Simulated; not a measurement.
The system is MnPt.

```
Pt Mn
1.0
     2.83000    0.00000    0.00000
     0.00000    2.83000    0.00000
     0.00000    0.00000    3.66000
Pt Mn
1 1
Cartesian
  1.4150 1.4150 1.8300
  0.0000 0.0000 0.0000
```

Base run:

```yaml
Program: an electronic-structure code
Functional: PBE
Potentials_or_basis: built-in PAW
Cutoff: "420 eV (not typed: the program's choice for these potentials)"
k_mesh: 9 × 9 × 7
Occupations: fermi-dirac, width 0.05 eV
Spin: collinear spin, ferromagnetic start
Starting_moments: "[0.0, 4.0] μB"
```

Its results: pressure 4.4 GPa; site moments Pt +0.36; Mn +3.72 μB.

The run is repeated on the same cell with these changes: k mesh from 9 × 9 × 7 to 8 × 8 × 6; fixed moment from none to 4 μB. What comes out?

Pressure 2.3 GPa; site moments Pt +0.32; Mn +3.61 μB.

Caveats: the total moment is fixed, so each spin has its own Fermi level (some runs); the thresholds are loose for stress (some runs).

Run times: of two timed runs behind this (PBE single point; inputs of 2 atoms), the shorter needed 3.3 s of wall time and the longer 4.1 s, on 2 threads of Arm Neoverse V1 or Arm Neoverse V2. The hosts were shared, and the program was a development build.
